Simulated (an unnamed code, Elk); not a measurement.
**KF: Fourier components of the all-electron density**

```
K F
1.0
     0.00000    2.67350    2.67350
     2.67350    0.00000    2.67350
     2.67350    2.67350    0.00000
K F
1 1
Cartesian
  0.0000 0.0000 0.0000
  2.6735 2.6735 2.6735
```

Atoms are numbered in the order listed.

The cell is COD entry 9008652, as deposited and not checked against the literature; nothing was relaxed.

Computed with DFT, PBE, all-electron APW+lo, Dirac cores, scalar-relativistic bands (Elk 11.2.3 with local patches).

The runs use a Γ-centred 9×9×9 k mesh, Fermi–Dirac smearing of 0.0136 eV, R·Kmax = 8 on the mean sphere radius, lmax = 10, no spin polarisation; local orbitals for empty d or f shells were added to the species files; the unnamed code's LAPW agrees with Elk's plain run of this crystal within 0.15 eV in the gap (where the two part, Elk's levels and gaps are left out).

|F| is in electrons for the cell listed above (2 atoms), for atoms at rest (no thermal factor, no anomalous dispersion); h k l refer to that cell's reciprocal vectors, one member of each set of equal d and |F|.

```csv
h k l,count,d (Å),sin θ/λ (1/Å),F modulus (e)
1 0 0,8,3.0871,0.162,7.25
1 0 1,6,2.6735,0.187,21.35
1 0 -1,12,1.8904,0.264,?
2 1 2,24,1.6122,0.310,?
0 2 0,8,1.5435,0.324,15.16
2 0 2,6,1.3368,0.374,13.53
0 2 -1,24,1.2267,0.408,5.29
2 -1 1,24,1.1956,0.418,12.37
3 2 3,24,1.0915,0.458,11.51
3 0 0,8,1.0290,0.486,5.05
1 -2 -2,24,1.0290,0.486,5.05
4 2 2,12,0.9452,0.529,10.32
1 2 -2,48,0.9038,0.553,4.90
3 3 4,24,0.8912,0.561,9.89
3 0 3,6,0.8912,0.561,9.89
1 3 4,24,0.8454,0.591,9.53
0 4 1,24,0.8154,0.613,4.77
4 2 4,24,0.8061,0.620,9.22
0 0 4,8,0.7718,0.648,8.95
4 0 3,24,0.7487,0.668,?
```

Question: Fill in the row 4 0 3.

Answer: |F| = 4.64 e.

Question: Fill in the row 2 1 2.

Answer: |F| = 5.85 e.

Question: Fill in the row 1 0 -1.

Answer: |F| = 17.56 e.

Question: What is F(000)?

Answer: The number of electrons in the cell, 28.

Wall-clock times with 2 atoms in the input: unnamed code, 9.8 s on one thread of Arm Neoverse V1. The times give a sense of scale. The hosts were shared, so the times are rough. The unnamed code was a development build.
